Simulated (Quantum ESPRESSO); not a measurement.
# TePt (R-3m) in Quantum ESPRESSO: further runs

One crystal, TePt, is run at these levels: LDA, r2SCAN; tasks: band structure.

All numbers are computed with Quantum ESPRESSO 7.5; they aren't measurements. Logs are shortened: lines on timing, memory, paths and dates and some standing lists are left out, and cuts for length are marked.

## 1. The crystal as given

The structure is trigonal, space group R-3m (No. 166). The conventional cell has a = 3.963 Å, b = 3.963 Å, c = 19.983 Å, α = 90.00°, β = 90.00°, γ = 120.00°. Pt (site symmetry 3m) has 3 Te at 2.59 Å and 3 Pt at 2.72 Å as nearest neighbours. Around Te (site symmetry 3m) lie 3 Pt at 2.59 Å.

## 2. Band structure, LDA

pw.in

```
&CONTROL
  calculation = 'scf'
  prefix = 'pwscf'
  outdir = './tmp'
  pseudo_dir = './pseudo'
  tprnfor = .true.
  tstress = .true.
  disk_io = 'low'
/
&SYSTEM
  ibrav = 0
  celldm(1) = 8
  nat = 4
  ntyp = 2
  ecutwfc = 45
  ecutrho = 360
  nbnd = 31
  occupations = 'smearing'
  smearing = 'fd'
  degauss = 0.00367493
/
&ELECTRONS
  conv_thr = 8d-10
  electron_maxstep = 120
  mixing_beta = 0.5
/
ATOMIC_SPECIES
Pt   195.0840 pt_lda_v1.4.uspp.F.UPF
Te   127.6000 te_lda_v1.uspp.F.UPF
CELL_PARAMETERS alat
  0.4680771595442   0.2702444740694   1.5734411227369
 -0.4680771595442   0.2702444740694   1.5734411227369
  0.0000000000000  -0.5404889481388   1.5734411227369
ATOMIC_POSITIONS crystal
Pt     0.1296666667    0.1296666667    0.1296666667
Pt     0.8703333333    0.8703333333    0.8703333333
Te     0.4020000000    0.4020000000    0.4020000000
Te     0.5980000000    0.5980000000    0.5980000000
K_POINTS automatic
8 8 8 0 0 0
```

bands.in

```
&CONTROL
  calculation = 'bands'
  prefix = 'pwscf'
  outdir = './tmp'
  pseudo_dir = './pseudo'
  disk_io = 'low'
  verbosity = 'high'
/
&SYSTEM
  ibrav = 0
  celldm(1) = 8
  nat = 4
  ntyp = 2
  ecutwfc = 45
  ecutrho = 360
  nbnd = 31
  occupations = 'smearing'
  smearing = 'fd'
  degauss = 0.00367493
/
&ELECTRONS
  conv_thr = 1d-08
  electron_maxstep = 120
  mixing_beta = 0.5
  diago_full_acc = .true.
  startingwfc = 'random'
/
ATOMIC_SPECIES
Pt   195.0840 pt_lda_v1.4.uspp.F.UPF
Te   127.6000 te_lda_v1.uspp.F.UPF
CELL_PARAMETERS alat
  0.4680771595442   0.2702444740694   1.5734411227369
 -0.4680771595442   0.2702444740694   1.5734411227369
  0.0000000000000  -0.5404889481388   1.5734411227369
ATOMIC_POSITIONS crystal
Pt     0.1296666667    0.1296666667    0.1296666667
Pt     0.8703333333    0.8703333333    0.8703333333
Te     0.4020000000    0.4020000000    0.4020000000
Te     0.5980000000    0.5980000000    0.5980000000
K_POINTS crystal
60
 0.0000000000  0.0000000000  0.0000000000 1
 0.0625000000  0.0000000000  0.0000000000 1
 0.1250000000  0.0000000000  0.0000000000 1
 0.1875000000  0.0000000000  0.0000000000 1
 0.2500000000  0.0000000000  0.0000000000 1
 0.3125000000  0.0000000000  0.0000000000 1
 0.3750000000  0.0000000000  0.0000000000 1
 0.4375000000  0.0000000000  0.0000000000 1
 0.5000000000  0.0000000000  0.0000000000 1
 0.5000000000  0.0372665819 -0.0372665819 1
 0.5000000000  0.0745331637 -0.0745331637 1
 0.5000000000  0.1117997456 -0.1117997456 1
 0.5000000000  0.1490663274 -0.1490663274 1
 0.5000000000  0.1863329093 -0.1863329093 1
 0.8136670907  0.5000000000  0.1863329093 1
 0.7788151918  0.5000000000  0.2211848082 1
 0.7439632928  0.5000000000  0.2560367072 1
 0.7091113938  0.5000000000  0.2908886062 1
 0.6742594948  0.5000000000  0.3257405052 1
 0.6394075959  0.5000000000  0.3605924041 1
 0.6045556969  0.5000000000  0.3954443031 1
 0.5697037979  0.5000000000  0.4302962021 1
 0.5348518990  0.5000000000  0.4651481010 1
 0.5000000000  0.5000000000  0.5000000000 1
 0.3750000000  0.3750000000  0.3750000000 1
 0.2500000000  0.2500000000  0.2500000000 1
 0.1250000000  0.1250000000  0.1250000000 1
 0.0000000000  0.0000000000  0.0000000000 1
 0.0311969504  0.0000000000 -0.0311969504 1
 0.0623939008  0.0000000000 -0.0623939008 1
 0.0935908513  0.0000000000 -0.0935908513 1
 0.1247878017  0.0000000000 -0.1247878017 1
 0.1559847521  0.0000000000 -0.1559847521 1
 0.1871817025  0.0000000000 -0.1871817025 1
 0.2183786530  0.0000000000 -0.2183786530 1
 0.2495756034  0.0000000000 -0.2495756034 1
 0.2807725538  0.0000000000 -0.2807725538 1
 0.3119695042  0.0000000000 -0.3119695042 1
 0.3431664546  0.0000000000 -0.3431664546 1
 0.6568335454  0.3431664546  0.0000000000 1
 0.6254668363  0.3745331637  0.0000000000 1
 0.5941001272  0.4058998728  0.0000000000 1
 0.5627334181  0.4372665819  0.0000000000 1
 0.5313667091  0.4686332909  0.0000000000 1
 0.5000000000  0.5000000000  0.0000000000 1
 0.6568335454  0.6568335454  0.1863329093 1
 0.6411501908  0.6411501908  0.2176996184 1
 0.6254668363  0.6254668363  0.2490663274 1
 0.6097834818  0.6097834818  0.2804330365 1
 0.5941001272  0.5941001272  0.3117997456 1
 0.5784167727  0.5784167727  0.3431664546 1
 0.5627334181  0.5627334181  0.3745331637 1
 0.5470500636  0.5470500636  0.4058998728 1
 0.5313667091  0.5313667091  0.4372665819 1
 0.5156833545  0.5156833545  0.4686332909 1
 0.5000000000  0.5000000000  0.5000000000 1
 0.5000000000  0.0000000000  0.0000000000 1
 0.6045556969  0.1143888182  0.1143888182 1
 0.7091113938  0.2287776364  0.2287776364 1
 0.8136670907  0.3431664546  0.3431664546 1
```

Potentials or basis: GBRV 1.5 LDA.

The run is started by

```console
> OMP_NUM_THREADS=1 mpirun -n 2 pw.x -nk 2 -in pw.in > pw.out
> OMP_NUM_THREADS=1 mpirun -n 2 pw.x -nk 2 -in bands.in > bands.out
```

pw.out:

```text
This program is part of the open-source Quantum ESPRESSO suite
     for quantum simulation of materials; please cite
[... 6 lines left out ...]
     using ibrav=0 with symmetry is DISCOURAGED, use correct ibrav instead

     K-points division:     npool     =       2
     Subspace diagonalization in iterative solution of the eigenvalue problem:
     a serial algorithm will be used

     G-vector sticks info
     --------------------
     sticks:   dense  smooth     PW     G-vecs:    dense   smooth      PW
     Sum        2743    1373    427                70571    24863    4411

     Using Slab Decomposition

     bravais-lattice index     =            0
     lattice parameter (alat)  =       8.0000  a.u.
     unit-cell volume          =     611.4289 (a.u.)^3
     number of atoms/cell      =            4
     number of atomic types    =            2
     number of electrons       =        44.00
     number of Kohn-Sham states=           31
     kinetic-energy cutoff     =      45.0000  Ry
     charge density cutoff     =     360.0000  Ry
     scf convergence threshold =      8.0E-10
     mixing beta               =       0.5000
     number of iterations used =            8  plain     mixing
     Exchange-correlation= SLA  PZ   NOGX NOGC
                           (   1   1   0   0   0   0   0)

     celldm(1)=   8.000000  celldm(2)=   0.000000  celldm(3)=   0.000000
     celldm(4)=   0.000000  celldm(5)=   0.000000  celldm(6)=   0.000000

     crystal axes: (cart. coord. in units of alat)
               a(1) = (   0.468077   0.270244   1.573441 )
               a(2) = (  -0.468077   0.270244   1.573441 )
               a(3) = (   0.000000  -0.540489   1.573441 )

     reciprocal axes: (cart. coord. in units 2 pi/alat)
               b(1) = (  1.068200  0.616726  0.211850 )
               b(2) = ( -1.068200  0.616726  0.211850 )
               b(3) = (  0.000000 -1.233451  0.211850 )

     PseudoPot. # 1 for Pt read from file:
     pt_lda_v1.4.uspp.F.UPF
     Pseudo is Ultrasoft + core correction, Zval = 16.0
     Generated by new atomic code, or converted to UPF format
     Using radial grid of  985 points,  6 beta functions with:
                l(1) =   0
                l(2) =   0
                l(3) =   1
                l(4) =   1
                l(5) =   2
                l(6) =   2
     Q(r) pseudized with  8 coefficients,  rinner =    1.300   1.300   1.300
                                                       1.300   1.300

     PseudoPot. # 2 for Te read from file:
     te_lda_v1.uspp.F.UPF
     Pseudo is Ultrasoft + core correction, Zval =  6.0
     Generated by new atomic code, or converted to UPF format
     Using radial grid of  891 points,  5 beta functions with:
                l(1) =   0
                l(2) =   0
                l(3) =   1
                l(4) =   1
                l(5) =   2
     Q(r) pseudized with  6 coefficients,  rinner =    1.800   1.800   1.800
                                                       1.800   1.800

     atomic species   valence    mass     pseudopotential
     Pt               16.00   195.08400     Pt( 1.00)
     Te                6.00   127.60000     Te( 1.00)

     12 Sym. Ops., with inversion, found

   Cartesian axes

     site n.     atom                  positions (alat units)
         1        Pt     tau(   1) = (  -0.0000000   0.0000000   0.6120686  )
         2        Pt     tau(   2) = (  -0.0000000   0.0000000   4.1082548  )
         3        Te     tau(   3) = (   0.0000000  -0.0000000   1.8975700  )
         4        Te     tau(   4) = (  -0.0000000   0.0000000   2.8227534  )

     number of k points=    65  Fermi-Dirac smearing, width (Ry)=  0.0037
                       cart. coord. in units 2pi/alat
        k(    1) = (   0.0000000   0.0000000   0.0000000), wk =   0.0039062
        k(    2) = (   0.0000000  -0.1541814   0.0264812), wk =   0.0234375
        k(    3) = (   0.0000000  -0.3083628   0.0529625), wk =   0.0234375
        k(    4) = (   0.0000000  -0.4625441   0.0794437), wk =   0.0234375
        k(    5) = (   0.0000000   0.6167255  -0.1059249), wk =   0.0117188
        k(    6) = (  -0.1335250  -0.0770907   0.0529625), wk =   0.0234375
[... 57 lines left out ...]
        k(   64) = (   0.9346750   0.3854535  -0.1059249), wk =   0.0234375
        k(   65) = (   0.0000000   0.0000000  -0.3177748), wk =   0.0039062

     Dense  grid:    70571 G-vectors     FFT dimensions: (  81,  81,  81)

     Smooth grid:    24863 G-vectors     FFT dimensions: (  60,  60,  60)

     Initial potential from superposition of free atoms

     starting charge      42.9996, renormalised to      44.0000

     negative rho (up, down):  3.659E-01 0.000E+00
     Starting wfcs are   32 randomized atomic wfcs

     Self-consistent Calculation

     iteration #  1     ecut=    45.00 Ry     beta= 0.50
     Davidson diagonalization with overlap
     ethr =  1.00E-02,  avg # of iterations =  6.0

     negative rho (up, down):  3.381E-01 0.000E+00

     total energy              =    -473.50044630 Ry
     estimated scf accuracy    <       2.83624408 Ry

     iteration #  2     ecut=    45.00 Ry     beta= 0.50
     Davidson diagonalization with overlap
     ethr =  6.45E-03,  avg # of iterations =  2.0

     negative rho (up, down):  3.431E-01 0.000E+00

     total energy              =    -473.96551721 Ry
     estimated scf accuracy    <       5.24187895 Ry
[... 73 lines left out ...]
     iteration # 11     ecut=    45.00 Ry     beta= 0.50
     Davidson diagonalization with overlap
     ethr =  2.03E-11,  avg # of iterations =  2.1

     negative rho (up, down):  3.400E-01 0.000E+00

     total energy              =    -474.77493080 Ry
     estimated scf accuracy    <          1.3E-09 Ry

     iteration # 12     ecut=    45.00 Ry     beta= 0.50
     Davidson diagonalization with overlap
     ethr =  2.86E-12,  avg # of iterations =  2.2

     negative rho (up, down):  3.400E-01 0.000E+00

     End of self-consistent calculation

          k = 0.0000 0.0000 0.0000 (  3081 PWs)   bands (ev):

   -40.8974 -40.8974 -40.7682 -40.7682 -40.7235 -40.6221  -1.4883   0.0378
     5.1171   6.4078   6.4078   7.1078   7.1078   7.5675   8.8727   8.8727
     9.9697   9.9697  10.1935  12.5939  12.5939  12.7699  13.1217  14.7778
    14.7778  16.4529  18.0472  18.2897  18.2897  20.0774  20.0780

          k = 0.0000-0.1542 0.0265 (  3101 PWs)   bands (ev):

   -40.8998 -40.8977 -40.7845 -40.7662 -40.7079 -40.6224  -1.3288   0.0936
     5.2773   6.4441   6.4851   6.8842   7.3114   7.6259   8.5057   8.6432
     9.9398   9.9962  10.2799  11.3313  12.5053  13.0098  13.6281  14.1213
    14.3607  17.1446  17.5530  18.2491  18.7283  19.2499  20.3455

          k = 0.0000-0.3084 0.0530 (  3106 PWs)   bands (ev):

   -40.9053 -40.8979 -40.8101 -40.7616 -40.6835 -40.6240  -0.9024   0.2487
     5.5524   6.0571   6.5838   7.0616   7.6154   7.8422   8.2303   8.4383
     9.6895   9.8517  10.0758  10.3217  11.3886  12.2359  13.1380  13.6078
    15.1500  16.3297  17.2856  18.6923  19.5907  19.9782  20.2450
[... 262 lines left out ...]
   -40.9161 -40.8901 -40.8418 -40.7547 -40.6534 -40.6319   0.1120   0.1880
     5.4481   6.1531   6.9244   6.9974   7.4690   7.7518   8.2757   8.8416
     9.2066   9.5637   9.6338   9.8864  10.2899  10.9408  11.7017  13.6337
    15.0007  16.1964  17.5978  18.2083  18.6151  20.6670  21.9898

          k = 0.6676 0.0771-0.1324 (  3125 PWs)   bands (ev):

   -40.9215 -40.8767 -40.8570 -40.7521 -40.6452 -40.6366   0.1784   0.3653
     5.9245   6.1714   6.6045   6.8540   7.1477   7.8604   8.3501   8.6750
     8.8452   9.3234   9.6343  10.0390  10.1997  11.2712  11.4277  13.0929
    15.3048  15.4881  18.4947  18.9380  19.8306  20.7961  21.2296

          k = 0.6676-0.0771-0.1059 (  3126 PWs)   bands (ev):

   -40.9215 -40.8767 -40.8570 -40.7521 -40.6452 -40.6366   0.0840   0.4778
     5.7504   6.0186   6.5730   6.9460   7.3404   8.0082   8.6079   8.6173
     9.1956   9.4391   9.4399   9.8956  10.4624  10.6684  10.7483  13.3608
    15.0475  16.7810  18.5497  18.6509  19.0911  21.2180  21.4912

          k = 0.5341 0.3084-0.1324 (  3115 PWs)   bands (ev):

   -40.9125 -40.8960 -40.8389 -40.7556 -40.6525 -40.6326   0.0557   0.2631
     5.2758   5.9391   6.8632   6.9750   7.8702   8.0409   8.4966   9.1405
     9.1667   9.4685   9.4882  10.0743  10.2883  10.3345  11.1624  14.2621
    15.2300  16.6528  17.0490  18.1314  18.2463  19.1419  22.8844

          k = 0.5341 0.1542-0.1059 (  3123 PWs)   bands (ev):

   -40.9161 -40.8901 -40.8418 -40.7547 -40.6534 -40.6319  -0.0464   0.3640
     5.4628   6.0214   6.8481   7.0454   7.4627   7.9455   8.6872   8.8945
     8.9892   9.4616   9.7165   9.8048  10.1496  10.2703  12.1659  13.5781
    15.5272  16.5527  17.5367  17.9453  18.2181  20.8914  22.0611
[... 129 lines left out ...]
   -40.9045 -40.8970 -40.8037 -40.7627 -40.6899 -40.6234  -0.6009  -0.4065
     5.9801   6.3895   6.6290   7.0306   7.1310   7.6365   8.3056   9.0344
     9.6009   9.7418  10.3417  10.3797  11.2121  11.8152  13.5661  13.7045
    14.9617  16.7489  17.6446  18.6221  19.1118  19.6976  20.2999

          k = 0.0000 0.0000-0.3178 (  3098 PWs)   bands (ev):

   -40.8974 -40.8974 -40.7682 -40.7682 -40.7235 -40.6221  -0.9137  -0.8089
     6.4308   6.4308   6.4728   7.0498   7.0498   7.0539   8.8990   8.8990
     9.9847   9.9847  10.2283  10.3332  13.1429  13.1429  13.8545  13.8545
    15.3999  16.3985  16.6923  18.7244  18.7244  20.2770  20.2770

     the Fermi energy is    11.9254 ev

!    total energy              =    -474.77493080 Ry
     estimated scf accuracy    <          6.7E-12 Ry
     smearing contrib. (-TS)   =      -0.00127930 Ry
     internal energy E=F+TS    =    -474.77365150 Ry

     The total energy is F=E-TS. E is the sum of the following terms:
     one-electron contribution =    -220.60524766 Ry
     hartree contribution      =     135.25790740 Ry
     xc contribution           =    -142.53089970 Ry
     ewald contribution        =    -246.89541154 Ry

     convergence has been achieved in  12 iterations

     negative rho (up, down):  3.400E-01 0.000E+00

     Forces acting on atoms (cartesian axes, Ry/au):

     atom    1 type  1   force =    -0.00000000    0.00000000    0.01851460
     atom    2 type  1   force =    -0.00000000    0.00000000   -0.01851460
     atom    3 type  2   force =    -0.00000000   -0.00000000   -0.00739651
     atom    4 type  2   force =     0.00000000   -0.00000000    0.00739651

     Total force =     0.028196     Total SCF correction =     0.000008

     Computing stress (Cartesian axis) and pressure

     negative rho (up, down):  3.400E-01 0.000E+00
          total   stress  (Ry/bohr**3)                   (kbar)     P=      -15.23
  -0.00009179  -0.00000000  -0.00000000          -13.50       -0.00       -0.00
   0.00000000  -0.00009179   0.00000000            0.00      -13.50        0.00
   0.00000000  -0.00000000  -0.00012697            0.00       -0.00      -18.68

=------------------------------------------------------------------------------=
   JOB DONE.
=------------------------------------------------------------------------------=
```

It took 4.9 min on 2 MPI ranks of Arm Neoverse V2, shared host; peak memory 0.52 GiB.

Results:

- Free energy: -6459.6420 eV
- Pressure: -1.5 GPa
- Largest force: 0.476 eV/Å
- Band gap on the k mesh: none (metal or under the smearing width)

Forces in eV/Å, atoms in the order of the input:
```
Pt   0.000  0.000  0.476
Pt   0.000  0.000 -0.476
Te   0.000  0.000 -0.190
Te   0.000  0.000  0.190
```

Stress tensor (GPa, compression positive):
```
-1.35  0.00  0.00
 0.00 -1.35  0.00
 0.00  0.00 -1.87
```

Levels at the corners of the path, in eV from the Fermi level:
```
point  band 20  band 21  band 22  band 23  band 24  band 25
    Γ     0.67     0.67     0.84     1.20     2.85     2.85
    L    -1.93    -1.85    -1.05     0.31     1.35     1.96
   B1    -1.99    -1.25    -1.25    -0.36     1.12     3.35
    B    -1.99    -1.25    -1.25    -0.36     1.12     3.35
    Z    -1.59     1.22     1.22     1.93     1.93     3.47
    Γ     0.67     0.67     0.84     1.20     2.85     2.85
    X    -2.01    -1.49    -0.80    -0.70     1.18     3.04
    Q    -2.01    -1.49    -0.80    -0.70     1.18     3.04
    F    -1.81    -1.72    -1.31    -1.16     2.52     3.81
   P1    -1.80    -1.56    -1.49    -0.83     2.25     2.81
    Z    -1.59     1.22     1.22     1.93     1.93     3.47
    L    -1.93    -1.85    -1.05     0.31     1.35     1.96
    P    -1.80    -1.56    -1.49    -0.83     2.25     2.81
```

Caveat: spin-orbit coupling is left out, which moves the levels of the heavy elements.

(Continued in part 2 of 2.)
